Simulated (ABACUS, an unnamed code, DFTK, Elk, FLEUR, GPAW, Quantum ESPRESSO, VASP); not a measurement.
# One calculation of Pb, 9 ways

```xyz
1
Lattice="0.0000 2.4750 2.4750 2.4750 0.0000 2.4750 2.4750 2.4750 0.0000" Properties=species:S:1:pos:R:3 pbc="T T T"
Pb    0.0000    0.0000    0.0000
```

Alike in all runs: task equation of state; functional PBE; k mesh 9 × 9 × 9; occupations fermi-dirac, width 0.05 eV; no spin polarisation; no spin-orbit coupling.

```tsv
program and potentials	plane-wave cutoff (eV)	notes	equilibrium volume (Å³/atom)	bulk modulus (GPa)
GPAW, GPAW PAW data sets (gpaw-data 1.2.1)	600	-	31.69	40.8
unnamed code, all-electron LAPW, scalar-relativistic	-	-	31.88	39.8
ABACUS, PseudoDojo NC SR 0.4.1 PBE standard, plane waves	857	-	31.87	39.7
Quantum ESPRESSO, SSSP 1.3 efficiency PBE	748	-	?	?
FLEUR, all-electron, FLAPW	-	-	31.89	40.4
DFTK, PseudoDojo SR PBE 0.4.1 standard (PBE)	925	-	31.87	39.7
VASP, PBE PAW files Pb_d, 520 eV	520	-	31.89	39.6
Elk, all-electron APW+lo, large basis	-	-	31.92	38.9
unnamed code, unnamed-code PAW (earlier soft set)	420	-	31.88	39.7
```

Estimate from the other rows what the run with Quantum ESPRESSO, SSSP 1.3 efficiency PBE gave.

Equilibrium volume 31.89 Å³/atom; bulk modulus 39.5 GPa. The other rows, which needn't bracket it: equilibrium volume 31.69 to 31.92; bulk modulus 38.9 to 40.8.

The unnamed code was a development build. Quantum ESPRESSO was version 7.5.
